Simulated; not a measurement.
**AgAu: the effect of functional**

The system is AgAu.

```xyz
2
Lattice="2.8752 0.0000 0.0000 -1.4376 2.4900 0.0000 0.0000 0.0000 4.6010" Properties=species:S:1:pos:R:3 pbc="T T T"
Au    1.4376    0.8300    0.0000
Ag    0.0000    0.0000    2.3005
```

The cell comes from a database or a generator and needn't be the stable form of this composition.

The cell isn't the ideal one: volume scaled by 0.94.

Alike in all runs:

```yaml
Program: an electronic-structure code
Task: single point
Potentials_or_basis: built-in PAW
k_mesh: 10 × 10 × 6
Occupations: fermi-dirac, width 0.05 eV
Spin: no spin polarisation
```

```tsv
functional	cutoff	pressure (GPa)
LDA	420 eV (not typed: the program's choice for these potentials)	?
PBEsol	420 eV (not typed: the program's choice for these potentials)	3.6
r2SCAN	500 eV (not typed: the program's choice for these potentials)	8.7
```

Q: What does the run with functional LDA give?

A: Pressure -1.4 GPa.

Caveats: the PAW data sets come from PBE, with cores solved anew for the run's functional, which leaves a small shift of forces and pressure.

Wall time of the runs with 2 atoms in the input: PBEsol single point, 2.8 s; LDA single point, 3 s; r2SCAN single point, 7.8 s. They ran on one thread of Intel Xeon at 2.3 GHz. The times give a sense of scale, and aren't a controlled comparison. The hosts were shared with other jobs. The program was a development build.
